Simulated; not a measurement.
**Ta2O5 (P2/m), clamped-ion strain scan**

These are results of DFT PBEsol, scalar-relativistic, plane waves, PAW, not measurements. Settings: plane waves to 420 eV, k-mesh 8×8×4 (Γ-centred), Gaussian smearing 0.05 eV. Spin–orbit coupling is left out, which matters for the heavy elements here. No spin polarisation. Energies are free energies at this smearing, counted from the undisturbed cell; pressure is positive in compression.

Reference structure (relaxed at this level; it needn't be the usual structure):

```
CELL_PARAMETERS angstrom
3.83938 0.00000 -0.02739
0.00000 3.85982 0.00000
-1.86453 0.00000 6.51732
ATOMIC_POSITIONS crystal
Ta 0.64637 0.00000 0.79215
Ta 0.35363 0.00000 0.20785
O 0.65055 0.50000 0.79907
O 0.34945 0.50000 0.20093
O 0.18550 0.00000 0.87029
O 0.81450 0.00000 0.12971
O 0.50000 0.00000 0.50000
```

The cell is strained by ε times the Voigt pattern (1, -1, 0, 0, 0, 0) (xx, yy, zz, yz, xz, xy; engineering shear) with fractional coordinates fixed.

| ε | ΔE (meV/atom) | stress summed along the pattern (GPa, tension positive) | pressure (GPa) | gap on the mesh (eV) |
| --- | --- | --- | --- | --- |
| -0.1500 | ? | -183.51 | ? | 0.64 |
| -0.1125 | 614.8 | -129.92 | 12.8 | 1.26 |
| -0.0750 | ? | ? | 3.8 | 1.84 |
| -0.0375 | 67.0 | -41.53 | -0.4 | 2.10 |
| 0.0000 | 0.0 | 0.01 | 0.0 | 2.16 |
| 0.0375 | 71.4 | 44.77 | 5.2 | 2.24 |
| 0.0750 | 303.5 | 97.05 | 15.5 | 2.32 |
| 0.1125 | 738.8 | 161.42 | 31.9 | 2.18 |
| 0.1312 | 1050.9 | 199.45 | 42.6 | 1.92 |
| 0.1500 | ? | ? | 55.2 | 1.58 |

**Question.** Give the withheld values.

**Answer.** ΔE (meV/atom) at ε = -0.1500: 1135.3; pressure (GPa) at ε = -0.1500: 27.4; ΔE (meV/atom) at ε = -0.0750: 268.0; stress summed along the pattern (GPa, tension positive) at ε = -0.0750: -83.67; ΔE (meV/atom) at ε = 0.1500: 1441.6; stress summed along the pattern (GPa, tension positive) at ε = 0.1500: 242.34.

Timing: 9 of the runs behind this (PBEsol single point; inputs of 7 atoms) took 3.7 to 11 s of wall time each (median 7.9 s), on 2 threads of AMD EPYC 9R45 (Zen 5) or Arm Neoverse V2. Launch command: `dft run input.yaml --threads 2 --pin off --max-ram 5120MiB --backend cpu --events-out ev --progress --plain --runs-dir out`. The hosts were shared, and the program was a development build.
